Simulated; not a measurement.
## Strain and the gap of OH3Cl (R3m)

A 5-atom cell of OH3Cl (R3m) from a materials database, relaxed with r2SCAN+rVV10 in a plane-wave code. The symmetry is R3m (No. 160, trigonal); conventional cell a = 4.827 Å, c = 8.074 Å, 10.86 Å³ an atom. H has 1 O at 1.01 Å and 1 Cl at 1.93 Å; Cl has 3 H at 1.93 Å; O has 3 H at 1.01 Å.

The axes x, y and z are those of this cell:
```
CELL_PARAMETERS angstrom
2.41341 1.39338 2.69120
-2.41341 1.39338 2.69120
0.00000 -2.78677 2.69120
ATOMIC_POSITIONS crystal
H 0.64397 0.30004 0.30004
H 0.30004 0.64397 0.30004
H 0.30004 0.30004 0.64397
Cl 0.00412 0.00412 0.00412
O 0.45582 0.45582 0.45582
```

Unstrained: PBE gives a direct gap of 5.398 eV at Γ. r2SCAN gives a direct gap of 6.003 eV at Γ. HSE06 gives a direct gap of 6.825 eV at Γ. Meshes: PBE 8×8×8, r2SCAN 8×8×8, HSE06 4×4×4. Strains are changes of length per length, and xy shears are angles. After each strain the atoms were relaxed again with r2SCAN+rVV10 in this cell and within any symmetry left, so distortions that break it or need a larger cell weren't tested; points keep the names that they have in the unstrained zone. No spin polarisation and no zero-point or thermal motion.

Changes of the least gap in eV (an overlap counts as a negative gap):
```
                                      strain  volume change (%)  space group     PBE  r2SCAN   HSE06
xy shear, engineering strain (angle) +0.73 %                0.0           P1  -0.001  -0.001  -0.001
          biaxial -3.98 % in x and y, z held               -7.8          R3m  +0.394  +0.404  +0.410
                    uniaxial -1.18 % along y               -1.2           Cm  +0.059  +0.060  +0.061
```

Xy shear, engineering strain (angle) +0.73 %. HSE06: the gap goes from 6.825 to 6.824 eV (-0.001 eV); with r2SCAN the top three valence levels at Γ, grouped 1+2 from the top over 491 meV, become 1+1+1 over 498 meV. Stress change with PBE, compression positive: xx -0.01, yy -0.02, zz 0.00, xy -0.10, xz +0.04 GPa.

Biaxial -3.98 % in x and y, z held. HSE06: the gap goes from 6.825 to 7.235 eV (+0.410 eV); with r2SCAN the top three valence levels at Γ, grouped 1+2 from the top over 491 meV, become 1+2 over 349 meV. Stress change with PBE, compression positive: xx +3.65, yy +3.65, zz +1.54 GPa.

Uniaxial -1.18 % along y, other directions held. HSE06: the gap goes from 6.825 to 6.886 eV (+0.061 eV); with r2SCAN the top three valence levels at Γ, grouped 1+2 from the top over 491 meV, become 1+1+1 over 482 meV. Stress change with PBE, compression positive: xx +0.29, yy +0.63, zz +0.17, yz +0.07 GPa.

The meshes of the hybrids are coarse, so their gaps aren't converged to the digits shown.

The splittings at Γ are without spin-orbit coupling, which regroups them where it is of like size.

Wall-clock times with 5 atoms in the input: PBE single point (4 runs), 2.8 to 11 s each; r2SCAN single point (4 runs), 6.8 to 30 s each; HSE06 single point (4 runs), 22 to 42 s each. They ran on 4 threads of Arm Neoverse N1. Launch command: `dft run input.yaml --threads 4 --pin off --max-ram 4608MiB --backend cpu --events-out ev --progress --plain --runs-dir out`. Each time covers all that its run computed. The hosts were shared with other jobs. The program was a development build.
